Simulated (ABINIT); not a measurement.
The system is ZrAu2.

```xyz
3
Lattice="-1.7852 1.7852 4.4155 1.7852 -1.7852 4.4155 1.7852 1.7852 -4.4155" Properties=species:S:1:pos:R:3 pbc="T T T"
Au    0.0000    0.0000    2.9291
Au    0.0000    0.0000    5.9019
Zr    0.0000    0.0000    0.0000
```

The cell comes from a database or a generator and needn't be the stable form of this composition.

| Item | Value |
| --- | --- |
| Program | ABINIT 10.8.3 (patched build) |
| Task | single point |
| Functional | PBE |
| Potentials or basis | JTH PAW PBE v2.0 |
| Cutoff | 544 eV |
| k mesh | 10 × 10 × 10 |
| Occupations | fermi-dirac, width 0.05 eV |
| Spin | no spin polarisation |

On this cell: pressure 2.2 GPa; largest force 0.045 eV/Å; band gap on the k mesh none (metal or under the smearing width).

The same run follows on a disturbed copy (atoms moved at random, drawn with an rms of 0.05 Å):

```
Au Zr
1.0
    -1.78522    1.78522    4.41547
     1.78522   -1.78522    4.41547
     1.78522    1.78522   -4.41547
Au Zr
2 1
Direct
  0.32671 0.32008 0.99124
  0.66962 0.66819 0.99921
  0.98406 0.99732 0.97914
```

Problem. What does the disturbed cell give?

Solution. The energy (extrapolated to zero smearing) moves by +5.5 meV/atom; pressure 2.3 GPa; largest force 0.426 eV/Å; band gap on the k mesh none (metal or under the smearing width).

Forces in eV/Å, atoms in the order of the input:
```
Au   0.102 -0.077  0.407
Au  -0.097 -0.131 -0.189
Zr  -0.005  0.208 -0.218
```

Stress tensor (GPa, compression positive):
```
 2.44  0.00  0.15
 0.00  2.37 -0.01
 0.15 -0.01  2.21
```

Timing: of two timed runs behind this (PBE single point; inputs of 3 atoms), the shorter took 3.8 min of wall time and the longer 20 min, on one thread of Arm Neoverse V2. Launch command: `abinit run.abi > log 2>&1`. The hosts were shared with other jobs, which can slow a run.
